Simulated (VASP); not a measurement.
# Ba7H16 (a cell with a defect) in VASP: further runs

Runs on Ba7H16 (a cell with a defect). Level: PBE. Tasks: single point.

All numbers are computed with VASP 6.6.1; they aren't measurements. Logs are shortened: lines on timing, memory, paths and dates and some standing lists are left out, and cuts for length are marked.

### Step 1. The cell of the first run

The cell holds a defect, 23 atoms: a = 8.895 Å, b = 10.387 Å, c = 7.969 Å, α = 56.13°, β = 75.81°, γ = 48.06°.

### Step 2. Single point, PBE (Ba vacancy, charge -2, ions relaxed)

INCAR

```
PREC = Accurate
ENCUT = 520
EDIFF = 1E-6
ISMEAR = -1
SIGMA = 0.01
LREAL = Auto
LASPH = T
NELM = 100
ALGO = Fast
ISIF = 2
LWAVE = F
LCHARG = T
GGA = PE
LELF = T
LVHAR = T
NELECT = 88.0
NBANDS = 60
```

KPOINTS

```
regular mesh
0
Gamma
  3 3 3
```

POSCAR

```
Ba7H16
1.0
    0.0000000000      4.1680000000      7.8580000000
    6.7920000000      0.0000000000      7.8580000000
    6.7920000000      4.1680000000      0.0000000000
Ba H
7 16
Direct
    0.9360773394      0.9428779552      0.3139226606
    0.4533416006      0.9303152441      0.3095013686
    0.9404986314      0.4431582133      0.7966583994
    0.0680833585      0.5529381340      0.1819166415
    0.5420381747      0.0824573460      0.7079618253
    0.0651579068      0.0485129238      0.6881040642
    0.5618959358      0.5517748948      0.1848420932
    0.2012048018      0.9800352878      0.0487951982
    0.7329411988      0.4835693846      0.5170588012
    0.4950426280      0.1579898364      0.3315451388
    0.9184548612      0.7345776032      0.7549573720
    0.0252509463      0.2995161318      0.2247490537
    0.5145409982      0.8091932493      0.7354590018
    0.2859651549      0.5262726849      0.4111352983
    0.8388647017     -0.0266268620      0.9640348451
    0.2585725823      0.6814992699      0.9914274177
    0.7674573733      0.1641847492      0.4825426267
    0.1633812374      0.2678114905      0.5892559585
    0.6607440415      0.7704486864      0.0866187626
    0.3171249781      0.2347261900      0.9328750219
    0.8459750046      0.7229857604      0.4040249954
    0.2141517760      0.8661174097      0.4959352311
    0.7540647689      0.3262044168      0.0358482240
```

Potentials or basis: VASP PAW PBE potentials, release 64 (Ba_sv, H).

Started as:

```sh
cat potpaw_PBE.64/Ba_sv/POTCAR potpaw_PBE.64/H/POTCAR > POTCAR
mpirun -np 1 vasp_std > vasp.out
```

OUTCAR:

```text
PREC = Accurate
   ENCUT = 520
   EDIFF = 1E-6
   ISMEAR = -1
   LREAL = Auto
   LASPH = T
   NELM = 100
   ISIF = 2
   GGA = PE
   NELECT = 88.0

 ion  position               nearest neighbor table
   1  0.936  0.943  0.314-  22 2.59  23 2.59  21 2.59  17 2.68   4 4.08   5 4.14   6 4.29   7 4.29
                             3 4.39   2 4.39   7 4.49   6 4.49   2 4.51   3 4.51
   2  0.453  0.930  0.310-  22 2.53  20 2.56  21 2.61  19 2.63  10 2.73   6 3.99   7 4.02   3 4.06
                             5 4.18   3 4.28   1 4.39   4 4.40   4 4.40   1 4.51   5 4.66
   3  0.940  0.443  0.797-  23 2.53  20 2.56  21 2.61  18 2.63  11 2.73   7 3.99   6 4.02   2 4.06
                             5 4.18   2 4.28   1 4.39   4 4.40   4 4.40   1 4.51   5 4.66
   4  0.068  0.553  0.182-  16 2.54  21 2.69  19 2.70  18 2.70  12 2.73  15 2.76  14 2.76   1 4.08
                             5 4.19   5 4.19   6 4.39   7 4.39   2 4.40   3 4.40   3 4.40   2 4.40
   5  0.542  0.082  0.708-  17 2.60  18 2.61  19 2.61  20 2.62  10 2.71  11 2.71   1 4.14   2 4.18
                             3 4.18   4 4.19   4 4.19   7 4.39   6 4.39   7 4.53   6 4.53   3 4.66
   6  0.065  0.049  0.688-  16 2.52  22 2.56  17 2.61  18 2.63  15 2.74   2 3.99   3 4.02   7 4.14
                             7 4.20   1 4.29   4 4.39   5 4.39   1 4.49   4 4.50   5 4.53
   7  0.562  0.552  0.185-  16 2.52  23 2.56  17 2.61  19 2.63  14 2.74   3 3.99   2 4.02   6 4.14
                             6 4.20   1 4.29   4 4.39   5 4.39   1 4.49   4 4.50   5 4.53
   8  0.201  0.980  0.049-
   9  0.733  0.484  0.517-
  10  0.495  0.158  0.332-   5 2.71   2 2.73
  11  0.918  0.735  0.755-   5 2.71   3 2.73
  12  0.025  0.300  0.225-   4 2.73
  13  0.515  0.809  0.735-
  14  0.286  0.526  0.411-   7 2.74   4 2.76
  15  0.839  0.973  0.964-   6 2.74   4 2.76
  16  0.259  0.681  0.991-   6 2.52   7 2.52   4 2.54
  17  0.767  0.164  0.483-   5 2.60   6 2.61   7 2.61   1 2.68
  18  0.163  0.268  0.589-   5 2.61   6 2.63   3 2.63   4 2.70
  19  0.661  0.770  0.087-   5 2.61   7 2.63   2 2.63   4 2.70
  20  0.317  0.235  0.933-   2 2.56   3 2.56   5 2.62
  21  0.846  0.723  0.404-   1 2.59   2 2.61   3 2.61   4 2.69
  22  0.214  0.866  0.496-   2 2.53   6 2.56   1 2.59
  23  0.754  0.326  0.036-   3 2.53   7 2.56   1 2.59

  LATTYP: Found a face centered orthorhombic cell.
 ALAT       =     8.3360000000
 B/A-ratio  =     1.6295585413
 C/A-ratio  =     1.8853166987

  Lattice vectors:

 A1 = (   6.7920000000,   0.0000000000,  -7.8580000000)
 A2 = (   0.0000000000,   4.1680000000,  -7.8580000000)
 A3 = (   6.7920000000,   4.1680000000,   0.0000000000)

Analysis of symmetry for initial positions (statically):
=====================================================================
 Subroutine PRICEL returns:
[... 162 lines left out ...]
   PSTRESS=    0.0 pullay stress
   NELECT =      88.0000    total number of electrons
   NUPDOWN=      -1.0000    fix difference up-down
   EMIN   =  10.00;   EMAX   =-10.00  energy-range for DOS
   EFERMI =   0.00;   METHOD = LEGACY
   ISMEAR =    -1;   SIGMA  =   0.01  broadening in eV -4-tet -1-fermi 0-gaus
   EFERMI_NEDOS =   21; number of points for ismear=-14 and -15
   IALGO  =     68    algorithm
   IMIX   =      4    mixing-type and parameters
     AMIX     =   0.40;   BMIX     =  1.00
     AMIX_MAG =   1.60;   BMIX_MAG =  1.00
  volume/ion in A,a.u.               =      19.34       130.54
  Fermi-wavevector in a.u.,A,eV,Ry     =   0.953850  1.802514 12.378977  0.909829
  Thomas-Fermi vector in A             =   2.082542
   LORBIT       =      0    0 simple, 1 ext, 2 COOP (PROOUT), +10 PAW based schemes
   GGA     = PE    functional components
   LHFCALC =     F    Hartree Fock is set to
   AEXX    =    0.0000 exact exchange contribution
   IVDW    =     0    specifies the selected vdW correction
   LEPSILON=     F    determine dielectric tensor
   LRPA    =     F    only Hartree local field effects (RPA)
 non-spin polarized calculation
 RMM-DIIS sequential band-by-band and
  energy-cutoff  :      520.00
  volume of cell :      444.91
 maximum number of plane-waves:     12047
 NGX is ok and might be reduce to    70
   NGX = 33   NGY = 39   NGZ = 29

 number of electron      87.9999999 magnetization

 Free energy of the ion-electron system (eV)
  ---------------------------------------------------
  ext. energy  EPLUGINS =         0.00000000
  ---------------------------------------------------
  free energy    TOTEN  =       -74.12694920 eV

  energy without entropy =      -74.12694920  energy(sigma->0) =      -74.12694920

 E-fermi :  -0.3231     XC(G=0):  -7.9479

 val. band max:       -0.5297873795   @ k =   0.0000   0.0000   0.0000
 cond. band min:       2.3087597196   @ k =  -0.3333   0.3333   0.0000
 fundamental gap:      2.8385470991
 Fermi energy:        -0.3230695012

 k-point     1 :       0.0000    0.0000    0.0000
  band No.  band energies     occupation
      1     -26.8855      2.00000
      2     -26.8458      2.00000
      3     -26.8110      2.00000
      4     -26.7980      2.00000
      5     -26.7793      2.00000
      6     -26.7635      2.00000
[... 579 lines left out ...]
     55       4.1094      0.00000
     56       4.2270      0.00000
 [bands above 56 left out]

------------------------ aborting loop because EDIFF is reached ----------------------------------------

  FORCE on cell =-STRESS in cart. coord.  units (eV):
  Direction    XX          YY          ZZ          XY          YZ          ZX
  --------------------------------------------------------------------------------------
  -------------------------------------------------------------------------------------
  Total        6.9936446      6.8592623      8.0884494      0.0000000      0.0000000     -0.7281944
  in kB       25.1852770     24.7013441     29.1278511      0.0000000      0.0000000     -2.6223491
  external PRESSURE =      26.3381574 kB  Pullay stress =       0.0000000 kB

 VOLUME and BASIS-vectors are now :
 -----------------------------------------------------------------------------
  energy-cutoff  :      520.00
  volume of cell :      444.91
      direct lattice vectors                 reciprocal lattice vectors
     0.000000000  4.168000000  7.858000000    -0.073616019  0.119961612  0.063629422
     6.792000000  0.000000000  7.858000000     0.073616019 -0.119961612  0.063629422
     6.792000000  4.168000000  0.000000000     0.073616019  0.119961612 -0.063629422

 POSITION                                       TOTAL-FORCE (eV/Angst)
 -----------------------------------------------------------------------------------
      8.53619      5.21000     14.76483        -0.003371     -0.000000     -0.025974
      8.42083      3.17953     10.87278         0.013190      0.005789      0.008843
      8.42083      7.24047     10.87278         0.013190     -0.005789      0.008843
      4.99113      1.04200      4.87999        -0.024275     -0.000000     -0.021769
      5.36853      5.21000      4.90729        -0.001780     -0.000000      0.010567
      5.00310      3.13960      0.89323         0.007505     -0.011749      0.011632
[... 15 lines left out ...]
      9.25106      2.95964      8.48876        -0.005810      0.020347     -0.016632
      2.45906      3.29236      8.48876        -0.005810     -0.020347     -0.016632
 -----------------------------------------------------------------------------------
    total drift:                               -0.002451     -0.000000     -0.000060

  FREE ENERGIE OF THE ION-ELECTRON SYSTEM (eV)
  ---------------------------------------------------
  free  energy   TOTEN  =       -74.1269492043 eV

  energy  without entropy=      -74.1269492043  energy(sigma->0) =      -74.12694920
```

It took 11 min on 1 thread of Intel Xeon 6975P-C (Granite Rapids), shared host; peak memory 0.77 GiB.

Results:

| Item | Value |
| --- | --- |
| Free energy | -74.1269 eV |
| Largest force | 0.033 eV/Å |
| Band gap on the k mesh | 2.84 eV, indirect (least direct gap 3.20 eV) |

Forces in eV/Å, atoms in the order of the input:
```
Ba  -0.003  0.000 -0.026
Ba   0.013  0.006  0.009
Ba   0.013 -0.006  0.009
Ba  -0.024  0.000 -0.022
Ba  -0.002  0.000  0.011
Ba   0.008 -0.012  0.012
Ba   0.008  0.012  0.012
H   -0.009  0.000  0.008
H    0.014  0.000 -0.009
H   -0.014 -0.004  0.005
H   -0.014  0.004  0.005
H    0.006  0.000 -0.007
H    0.007  0.000  0.005
H    0.019  0.013  0.001
H    0.019 -0.013  0.001
H   -0.025  0.000 -0.008
H    0.000  0.000 -0.004
H   -0.001 -0.008  0.005
H   -0.001  0.008  0.005
H    0.009  0.000  0.022
H   -0.011  0.000  0.000
H   -0.006  0.020 -0.017
H   -0.006 -0.020 -0.017
```

Caveat: the cell carries a net charge on a neutralising background, which shifts energy and pressure; the cell is charged against a uniform background, so pressure and absolute levels hang on convention; spin-orbit coupling is left out, which moves the levels of the heavy elements.

### Step 3. Single point, PBE (H vacancy, charge +1, ions relaxed)

INCAR

```
SYSTEM = Ba8H15
ALGO     = Fast           ! electronic algorithm
EDIFF    = 1E-6           ! SCF threshold, eV
ENCUT    = 520            ! plane-wave cutoff, eV
GGA      = PE             ! functional
ISIF     = 2              ! what is computed and relaxed
ISMEAR   = -1             ! smearing method
LASPH    = .True.         ! aspherical terms in the spheres
LCHARG   = .False.        ! write CHGCAR
LREAL    = Auto         
LWAVE    = .False.        ! write WAVECAR
NBANDS   = 64             ! bands
NELECT   = 94.0         
NELM     = 60             ! most SCF steps
PREC     = Accurate       ! precision mode
SIGMA    = 0.01           ! smearing width, eV
```

KPOINTS

```
k-points
0
Gamma
  3 3 3
  0 0 0
```

POSCAR

```
Ba8H15
1.0
    0.0000000000      4.1680000000      7.8580000000
    6.7920000000      0.0000000000      7.8580000000
    6.7920000000      4.1680000000      0.0000000000
Ba H
8 15
Direct
    0.4537708792      0.4329739314      0.7962291208
    0.9384011618      0.9563726047      0.3115988382
    0.4454877834      0.9440136250      0.2987842465
    0.9512157535      0.4382856548      0.8045122166
    0.0352583258      0.5612822001      0.2147416742
    0.5527648909      0.0534576463      0.6972351091
    0.0594505178      0.0575987147      0.6825580496
    0.5674419504      0.5496072821      0.1905494822
    0.2021282872      0.9684923813      0.0478717128
    0.7196158860      0.4775914801      0.5303841140
    0.4587871155      0.2387450950      0.2409986047
    1.0090013953      0.6885308151      0.7912128845
    0.0114863508      0.2970974926      0.2385136492
    0.5105579272      0.7946071490      0.7394420728
    0.2914224728      0.5318916139      0.4284223610
    0.8215776390      0.0017364477      0.9585775272
    0.7589335313      0.1690367430      0.4910664687
    0.1618428164      0.2644937674      0.5933690747
    0.6566309253      0.7697056585      0.0881571836
    0.3444735805      0.2262450483      0.9055264195
    0.8267846871      0.7469730750      0.4232153129
    0.2414643530      0.8288994954      0.5272482301
    0.7227517699      0.3476120785      0.0085356470
```

Potentials or basis: VASP PAW PBE potentials, release 64 (Ba_sv, H).

Started as:

```sh
cat potpaw_PBE.64/Ba_sv/POTCAR potpaw_PBE.64/H/POTCAR > POTCAR
mpirun -np 1 vasp_std > vasp.out
```

OUTCAR:

```text
SYSTEM = Ba8H15
   EDIFF = 1E-6
   ENCUT = 520
   GGA = PE
   ISIF = 2
   ISMEAR = -1
   LASPH = .True.
   LREAL = Auto
   NELECT = 94.0
   NELM = 60
   PREC = Accurate

 ion  position               nearest neighbor table
   1  0.454  0.433  0.796-  20 2.57  22 2.62  23 2.62   6 3.93   2 4.18   2 4.18   8 4.30   7 4.30
                             5 4.36   3 4.42   4 4.42   8 4.45   7 4.45   4 4.48   3 4.48
   2  0.938  0.956  0.312-  21 2.61  22 2.63  23 2.63  17 2.68   9 2.76   6 3.99   5 4.08   1 4.18
                             1 4.18   7 4.19   8 4.19   4 4.40   3 4.40   3 4.50   4 4.50   7 4.52
   3  0.445  0.944  0.299-  21 2.60  20 2.62  22 2.63  19 2.63   7 4.00   8 4.03   4 4.12   5 4.14
                             4 4.22   6 4.28   6 4.39   2 4.40   1 4.42   5 4.47   1 4.48   2 4.50
   4  0.951  0.438  0.805-  21 2.60  20 2.62  23 2.63  18 2.63   8 4.00   7 4.03   3 4.12   5 4.14
                             3 4.22   6 4.28   6 4.39   2 4.40   1 4.42   5 4.47   1 4.48   2 4.50
   5  0.035  0.561  0.215-  19 2.56  18 2.56  21 2.68  13 2.79   2 4.08   4 4.14   3 4.14   6 4.17
                             6 4.17   7 4.30   8 4.30   1 4.36   3 4.47   4 4.47   7 4.61   8 4.61
   6  0.553  0.053  0.697-  17 2.60  20 2.60  19 2.60  18 2.60  14 2.79   1 3.93   2 3.99   5 4.17
                             5 4.17   4 4.28   3 4.28   3 4.39   4 4.39   7 4.39   8 4.39   7 4.51
[... 250 lines left out ...]
      6     -26.0159      2.00000
[... 609 lines left out ...]
     58       4.3523      0.00000
     59       4.4030      0.00000
 [bands above 59 left out]

------------------------ aborting loop because EDIFF is reached ----------------------------------------

  FORCE on cell =-STRESS in cart. coord.  units (eV):
  Direction    XX          YY          ZZ          XY          YZ          ZX
  --------------------------------------------------------------------------------------
  -------------------------------------------------------------------------------------
  Total       -2.8622347     -3.4863363     -3.0597001      0.0000000      0.0000000      0.1589906
  in kB      -10.3073830    -12.5548767    -11.0184889      0.0000000      0.0000000      0.5725515
  external PRESSURE =     -11.2935828 kB  Pullay stress =       0.0000000 kB

 VOLUME and BASIS-vectors are now :
 -----------------------------------------------------------------------------
  energy-cutoff  :      520.00
  volume of cell :      444.91
      direct lattice vectors                 reciprocal lattice vectors
     0.000000000  4.168000000  7.858000000    -0.073616019  0.119961612  0.063629422
     6.792000000  0.000000000  7.858000000     0.073616019 -0.119961612  0.063629422
     6.792000000  4.168000000  0.000000000     0.073616019  0.119961612 -0.063629422

 POSITION                                       TOTAL-FORCE (eV/Angst)
 -----------------------------------------------------------------------------------
      8.34875      5.21000      6.96804         0.013904      0.000000     -0.002578
      8.61206      5.21000     14.88913        -0.030330      0.000000     -0.006140
      8.44108      3.10213     10.91870         0.016781     -0.000391     -0.003731
      8.44108      7.31787     10.91870         0.016781      0.000391     -0.003731
      5.27075      1.04200      4.68762        -0.023900      0.000000      0.034667
      5.09871      5.21000      4.76370        -0.013607      0.000000     -0.005558
[... 15 lines left out ...]
      9.21096      3.20399      8.41092         0.000030     -0.000851      0.000641
      2.41896      3.04801      8.41092         0.000030      0.000851      0.000641
 -----------------------------------------------------------------------------------
    total drift:                               -0.003098     -0.000001      0.000200

  FREE ENERGIE OF THE ION-ELECTRON SYSTEM (eV)
  ---------------------------------------------------
  free  energy   TOTEN  =       -78.9578654827 eV

  energy  without entropy=      -78.9578654827  energy(sigma->0) =      -78.95786548
```

OSZICAR:

```text
N       E                     dE             d eps       ncg     rms          rms(c)
DAV:   1     0.656196904779E+03    0.65620E+03   -0.39287E+04  1280   0.125E+03
DAV:   2    -0.298922701502E+02   -0.68609E+03   -0.66412E+03  1816   0.250E+02
DAV:   3    -0.829461044119E+02   -0.53054E+02   -0.52807E+02  1560   0.754E+01
[... 11 lines left out ...]
RMM:  15    -0.789578523400E+02   -0.22393E-04   -0.31499E-04  2385   0.393E-02    0.135E-02
RMM:  16    -0.789578584704E+02   -0.61304E-05   -0.10092E-04  2374   0.253E-02    0.362E-03
RMM:  17    -0.789578635234E+02   -0.50530E-05   -0.46641E-05  2319   0.162E-02    0.283E-03
RMM:  18    -0.789578652907E+02   -0.17673E-05   -0.12122E-05  2037   0.864E-03    0.135E-03
RMM:  19    -0.789578654827E+02   -0.19198E-06   -0.48101E-06  1541   0.461E-03
   1 F= -.78957865E+02 E0= -.78957865E+02  d E =-.493228E-13
```

stdout:

```text
POSCAR found type information on POSCAR BaH
 POSCAR found :  2 types and      23 ions
 scaLAPACK will be used
 LDA part: xc-table for (Slater+PW92), standard interpolation
 POSCAR, INCAR and KPOINTS ok, starting setup
 FFT: planning ... GRIDC
 FFT: planning ... GRID_SOFT
 FFT: planning ... GRID
 WAVECAR not read
 entering main loop
 the old and the new charge density differ
 old charge density:    95.00000 new   94.00000
    0.149E+01
WARNING in EDDRMM: call to ZHEGV failed, returncode =   6  3     56
WARNING in EDDRMM: call to ZHEGV failed, returncode =   8  4     37
WARNING in EDDRMM: call to ZHEGV failed, returncode =   8  4     37
```

It took 17 min on 1 thread of Intel Xeon 6975P-C (Granite Rapids), shared host; peak memory 0.74 GiB.

Results:

```yaml
Free_energy: -78.9579 eV
Largest_force: 0.042 eV/Å
Band_gap_on_the_k_mesh: 2.58 eV, direct
```

Forces on the atoms (eV/Å):
```
Ba   0.014  0.000 -0.003
Ba  -0.030  0.000 -0.006
Ba   0.017  0.000 -0.004
Ba   0.017  0.000 -0.004
Ba  -0.024  0.000  0.035
Ba  -0.014  0.000 -0.006
Ba   0.003  0.029 -0.013
Ba   0.003 -0.029 -0.013
H    0.008  0.000  0.002
H    0.001  0.000 -0.004
H   -0.004  0.001  0.003
H   -0.004 -0.001  0.003
H    0.004  0.000 -0.001
H    0.001  0.000  0.002
H   -0.001  0.004 -0.002
H   -0.001 -0.004 -0.002
H    0.005  0.000 -0.005
H    0.002  0.011  0.002
H    0.002 -0.011  0.002
H    0.000  0.000  0.002
H    0.002  0.000  0.009
H    0.000 -0.001  0.001
H    0.000  0.001  0.001
```

Levels at points of the mesh, in eV from the valence-band top:
| k point | band 43 | band 44 | band 45 | band 46 | band 47 | band 48 | band 49 | band 50 | band 51 | band 52 |
| --- | --- | --- | --- | --- | --- | --- | --- | --- | --- | --- |
| (0.00, 0.00, 0.00) | -0.56 | -0.50 | -0.49 | -0.19 | 0.00 | 2.69 | 3.45 | 3.51 | 3.52 | 3.57 |

Caveat: the cell carries a net charge on a neutralising background, which shifts energy and pressure; the cell is charged against a uniform background, so pressure and absolute levels hang on convention; spin-orbit coupling is left out, which moves the levels of the heavy elements.
